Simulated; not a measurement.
# CrSe2 (P-3m1): further runs, part 2 of 2

The steps go on from the part before.

### 3 Band structure, LDA, non-collinear spin, ferromagnetic start, spin-orbit coupling

input.yaml

```yaml
crystal:
  lattice:
    - [3.5280658036, 0.0, 0.0]
    - [-1.7640329018, 3.0553946121, 0.0]
    - [0.0, 0.0, 5.7730268628]
  atoms:
    - { symbol: Se, position: [0.3333333333, 0.6666666667, 0.24714899] }
    - { symbol: Se, position: [0.6666666667, 0.3333333333, 0.75285101] }
    - { symbol: Cr, position: [0.0, 0.0, 0.0], spin: 3.0, spin_axis: [1.732, 1.732, 1.732] }
hamiltonian:
  xc: lda
  pseudopotentials: { kind: paw_fr }
magnetization:
  noncollinear: true
  spin_orbit: true
kpoints:
  mp_grid: { grid: [7, 7, 4] }
  band_path:
    path:
      - [[0.0, 0.0, 0.0], [0.5, 0.0, 0.0], [0.3333333333, 0.3333333333, 0.0], [0.0, 0.0, 0.0], [0.0, 0.0, 0.5], [0.5, 0.0, 0.5], [0.3333333333, 0.3333333333, 0.5], [0.0, 0.0, 0.5]]
      - [[0.5, 0.0, 0.5], [0.5, 0.0, 0.0]]
      - [[0.3333333333, 0.3333333333, 0.0], [0.3333333333, 0.3333333333, 0.5]]
    npoints: 14
scf:
  occupations: { method: fermi_dirac, width: 0.05 }
  n_extra_bands: 7
output:
  forces: true
  stress: true
  eigenvalues: true
  fatbands: true
```

Potentials or basis: built-in PAW.

Command:

```bash
$ dft run input.yaml --threads 2 --pin off --max-ram 5632MiB --backend cpu --events-out ev --progress --plain --runs-dir out
```

Wall time 1.7 min (2 threads of Intel Xeon Platinum 8488C (Sapphire Rapids), shared host); peak memory 1 GiB.

It converged, with:

| Property | Result |
| --- | --- |
| Free energy | -14091.0361 eV |
| Pressure | -6.7 GPa |
| Largest force | 0.364 eV/Å |
| Band gap on the k mesh | none (metal or under the smearing width) |
| Net moment | 2.17 μB per cell |
| Absolute moment | 2.97 μB per cell |

Forces on the atoms (eV/Å):
```
Se   0.000  0.000 -0.364
Se   0.000  0.000  0.364
Cr   0.000  0.000  0.000
```

Stress tensor (GPa, compression positive):
```
-7.21  0.00  0.00
 0.00 -7.21  0.00
 0.00  0.00 -5.68
```

Levels at the corners of the path, in eV from the Fermi level:
| point | band 44 | band 45 | band 46 | band 47 | band 48 | band 49 |
| --- | --- | --- | --- | --- | --- | --- |
| Γ | 0.76 | 0.76 | 0.83 | 0.90 | 0.91 | 0.91 |
| M | -1.50 | -0.97 | -0.59 | -0.27 | 0.67 | 1.66 |
| K | -2.25 | -0.76 | 0.01 | 0.01 | 1.29 | 1.29 |
| Γ | 0.76 | 0.76 | 0.83 | 0.90 | 0.91 | 0.91 |
| A | 0.19 | 0.19 | 0.54 | 0.54 | 0.90 | 0.90 |
| L | -0.90 | -0.89 | -0.59 | -0.32 | 0.50 | 1.66 |
| H | -1.65 | -0.76 | -0.32 | -0.32 | 1.42 | 1.70 |
| A | 0.19 | 0.19 | 0.54 | 0.54 | 0.90 | 0.90 |
| L | -0.90 | -0.89 | -0.59 | -0.32 | 0.50 | 1.66 |
| M | -1.50 | -0.97 | -0.59 | -0.27 | 0.67 | 1.66 |
| K | -2.25 | -0.76 | 0.01 | 0.01 | 1.29 | 1.29 |
| H | -1.65 | -0.76 | -0.32 | -0.32 | 1.42 | 1.70 |

Moments on the atoms (μB; x, y, z):
```
Se  -0.07 -0.07  0.00
Se  -0.07 -0.07  0.00
Cr   1.59  1.55  0.02
```

Caveat: a cell with one magnetic atom can't hold antiferromagnetic order, which such compounds often take; the PAW data sets come from PBE, with cores solved anew for the run's functional, which leaves a small shift of forces and pressure; the thresholds are loose for stress. With open d or f shells a metallic result of LDA can be an artefact of self-interaction; +U or a hybrid may open a gap.

### 4 Band structure, PBE, collinear spin, ferromagnetic start

input.yaml: that of step 3 with these lines changed.

```diff
@@ -8,11 +8,10 @@
     - { symbol: Se, position: [0.6666666667, 0.3333333333, 0.75285101] }
-    - { symbol: Cr, position: [0.0, 0.0, 0.0], spin: 3.0, spin_axis: [1.732, 1.732, 1.732] }
+    - { symbol: Cr, position: [0.0, 0.0, 0.0], spin: 3.0 }
 hamiltonian:
-  xc: lda
-  pseudopotentials: { kind: paw_fr }
+  xc: pbe
+  pseudopotentials: { kind: paw }
 magnetization:
-  noncollinear: true
-  spin_orbit: true
+  spin_polarized: true
 kpoints:
-  mp_grid: { grid: [7, 7, 4] }
+  mp_grid: { grid: [9, 9, 5] }
   band_path:
@@ -30,2 +29,2 @@
   eigenvalues: true
-  fatbands: true
+  fatbands: false
```

Command:

```bash
$ dft run input.yaml --threads 2 --pin off --max-ram 5632MiB --backend cpu --events-out ev --progress --plain --runs-dir out
```

Run time: 3.5 s. Hardware: 2 threads of AMD EPYC 9R45 (Zen 5), shared host; peak memory 0.52 GiB.

The run converged. Its results:

- Free energy: -14317.2743 eV
- Pressure: 0.4 GPa
- Largest force: 0.107 eV/Å
- Band gap on the k mesh: none (metal or under the smearing width)
- Net moment: 2.19 μB per cell
- Absolute moment: 3.14 μB per cell
- Site moments: Se -0.17; Cr +2.41 μB

Forces on the atoms (eV/Å):
```
Se   0.000  0.000  0.107
Se   0.000  0.000 -0.107
Cr   0.000  0.000  0.000
```

Stress tensor (GPa, compression positive):
```
-0.02  0.00  0.00
 0.00 -0.02  0.00
 0.00  0.00  1.10
```

Levels at the corners of the path, in eV from the Fermi level:
Spin up:
```tsv
point	band 22	band 23	band 24	band 25	band 26	band 27	band 28	band 29
Γ	-0.77	0.75	0.75	0.87	2.77	2.77	5.73	6.19
M	-1.41	-0.97	-0.67	-0.35	2.08	2.91	6.20	6.58
K	-2.24	-0.86	-0.04	-0.04	1.46	1.46	5.53	9.94
Γ	-0.77	0.75	0.75	0.87	2.77	2.77	5.73	6.19
A	-1.16	-0.13	0.53	0.53	3.08	3.08	6.19	7.74
L	-1.04	-0.89	-0.66	-0.40	2.31	2.72	5.71	5.78
H	-2.10	-0.85	-0.38	-0.38	2.52	2.52	7.21	7.21
A	-1.16	-0.13	0.53	0.53	3.08	3.08	6.19	7.74
L	-1.04	-0.89	-0.66	-0.40	2.31	2.72	5.71	5.78
M	-1.41	-0.97	-0.67	-0.35	2.08	2.91	6.20	6.58
K	-2.24	-0.86	-0.04	-0.04	1.46	1.46	5.53	9.94
H	-2.10	-0.85	-0.38	-0.38	2.52	2.52	7.21	7.21
```
Spin down:
| point | band 20 | band 21 | band 22 | band 23 | band 24 | band 25 |
| --- | --- | --- | --- | --- | --- | --- |
| Γ | 0.54 | 0.54 | 0.66 | 1.25 | 1.25 | 1.66 |
| M | -2.29 | -1.99 | -1.53 | 0.97 | 2.04 | 2.32 |
| K | -2.30 | -2.30 | -2.28 | 1.77 | 2.27 | 2.27 |
| Γ | 0.54 | 0.54 | 0.66 | 1.25 | 1.25 | 1.66 |
| A | -2.06 | 0.31 | 0.31 | 1.24 | 1.24 | 2.05 |
| L | -2.19 | -1.13 | -0.98 | 0.83 | 2.01 | 2.30 |
| H | -3.07 | -1.62 | -1.62 | 1.81 | 2.07 | 2.07 |
| A | -2.06 | 0.31 | 0.31 | 1.24 | 1.24 | 2.05 |
| L | -2.19 | -1.13 | -0.98 | 0.83 | 2.01 | 2.30 |
| M | -2.29 | -1.99 | -1.53 | 0.97 | 2.04 | 2.32 |
| K | -2.30 | -2.30 | -2.28 | 1.77 | 2.27 | 2.27 |
| H | -3.07 | -1.62 | -1.62 | 1.81 | 2.07 | 2.07 |

Caveat: this functional lacks dispersion, which binds the layers, so the pressure and a relaxed spacing across them are unreliable; a cell with one magnetic atom can't hold antiferromagnetic order, which such compounds often take.

### 5 Band structure, PBE, non-collinear spin, ferromagnetic start, spin-orbit coupling

input.yaml: that of step 4 with these lines changed.

```diff
@@ -8,10 +8,11 @@
     - { symbol: Se, position: [0.6666666667, 0.3333333333, 0.75285101] }
-    - { symbol: Cr, position: [0.0, 0.0, 0.0], spin: 3.0 }
+    - { symbol: Cr, position: [0.0, 0.0, 0.0], spin: 3.0, spin_axis: [0.0, 0.0, 3.0] }
 hamiltonian:
   xc: pbe
-  pseudopotentials: { kind: paw }
+  pseudopotentials: { kind: paw_fr }
 magnetization:
-  spin_polarized: true
+  noncollinear: true
+  spin_orbit: true
 kpoints:
-  mp_grid: { grid: [9, 9, 5] }
+  mp_grid: { grid: [7, 7, 4] }
   band_path:
@@ -29,2 +30,6 @@
   eigenvalues: true
-  fatbands: false
+  fatbands: true
+  write_density: true
+  write_potential: true
+  elf: true
+  volumetric_format: npy
```

Command:

```bash
$ dft run input.yaml --threads 2 --pin off --max-ram 5632MiB --backend cpu --events-out ev --progress --plain --runs-dir out
```

Wall time 24 s (2 threads of AMD EPYC 9R45 (Zen 5), shared host); peak memory 0.83 GiB.

It converged, with:

| Item | Value |
| --- | --- |
| Free energy | -14317.7335 eV |
| Pressure | 0.4 GPa |
| Largest force | 0.087 eV/Å |
| Band gap on the k mesh | none (metal or under the smearing width) |
| Net moment | 2.18 μB per cell |
| Absolute moment | 3.16 μB per cell |

Forces on the atoms (eV/Å):
```
Se   0.000  0.000  0.087
Se   0.000  0.000 -0.087
Cr   0.000  0.000  0.000
```

Stress tensor (GPa, compression positive):
```
-0.05  0.00  0.00
 0.00 -0.05  0.00
 0.00  0.00  1.23
```

Levels at the corners of the path, in eV from the Fermi level:
| point | band 43 | band 44 | band 45 | band 46 | band 47 | band 48 | band 49 | band 50 | band 51 | band 52 |
| --- | --- | --- | --- | --- | --- | --- | --- | --- | --- | --- |
| Γ | 0.38 | 0.71 | 0.88 | 0.94 | 0.98 | 1.25 | 1.26 | 1.67 | 2.68 | 2.88 |
| M | -1.51 | -1.39 | -0.96 | -0.66 | -0.33 | 0.98 | 2.03 | 2.10 | 2.33 | 2.91 |
| K | -2.25 | -2.16 | -0.84 | -0.06 | 0.00 | 1.47 | 1.48 | 1.79 | 2.24 | 2.31 |
| Γ | 0.38 | 0.71 | 0.88 | 0.94 | 0.98 | 1.25 | 1.26 | 1.67 | 2.68 | 2.88 |
| A | -0.12 | 0.16 | 0.39 | 0.48 | 0.71 | 1.25 | 1.25 | 2.07 | 2.99 | 3.20 |
| L | -1.13 | -0.86 | -0.81 | -0.66 | -0.38 | 0.84 | 2.01 | 2.30 | 2.33 | 2.73 |
| H | -1.64 | -1.59 | -0.84 | -0.40 | -0.34 | 1.83 | 2.05 | 2.10 | 2.50 | 2.55 |
| A | -0.12 | 0.16 | 0.39 | 0.48 | 0.71 | 1.25 | 1.25 | 2.07 | 2.99 | 3.20 |
| L | -1.13 | -0.86 | -0.81 | -0.66 | -0.38 | 0.84 | 2.01 | 2.30 | 2.33 | 2.73 |
| M | -1.51 | -1.39 | -0.96 | -0.66 | -0.33 | 0.98 | 2.03 | 2.10 | 2.33 | 2.91 |
| K | -2.25 | -2.16 | -0.84 | -0.06 | 0.00 | 1.47 | 1.48 | 1.79 | 2.24 | 2.31 |
| H | -1.64 | -1.59 | -0.84 | -0.40 | -0.34 | 1.83 | 2.05 | 2.10 | 2.50 | 2.55 |

Moments on the atoms (μB; x, y, z):
```
Se   0.00  0.00 -0.12
Se   0.00  0.00 -0.12
Cr   0.00  0.00  2.30
```

Caveat: this functional lacks dispersion, which binds the layers, so the pressure and a relaxed spacing across them are unreliable; a cell with one magnetic atom can't hold antiferromagnetic order, which such compounds often take; the thresholds are loose for stress. With open d or f shells a metallic result of PBE can be an artefact of self-interaction; +U or a hybrid may open a gap.

### 6 Overview

| level | spin | k mesh | gap on the mesh (eV) | pressure (GPa) | moment (μB) | largest force (eV/Å) |
| --- | --- | --- | --- | --- | --- | --- |
| LDA | collinear, ferromagnetic start | 9 × 9 × 5 | none | -6.8 | 2.15 | 0.35 |
| LDA | non-collinear, ferromagnetic start, SOC | 7 × 7 × 4 | none | -6.7 | 2.17 | 0.36 |
| PBE | collinear, ferromagnetic start | 9 × 9 × 5 | none | 0.4 | 2.19 | 0.11 |
| PBE | non-collinear, ferromagnetic start, SOC | 7 × 7 × 4 | none | 0.4 | 2.18 | 0.09 |

Alike in all rows: task band structure; potentials or basis built-in PAW; cell as given; cutoff (eV) 420; smearing fermi-dirac 0.05 eV.

The pressure there spans -6.8 GPa (LDA) to 0.4 GPa (PBE); a positive pressure means that this level wants a larger cell, a negative one a smaller.

Caveats: a cell with one magnetic atom can't hold antiferromagnetic order, which such compounds often take; the PAW data sets come from PBE, with cores solved anew for the run's functional, which leaves a small shift of forces and pressure (some runs); the thresholds are loose for stress (some runs); this functional lacks dispersion, which binds the layers, so the pressure and a relaxed spacing across them are unreliable (some runs).

Absolute energies hang on the potentials; compare differences alone.
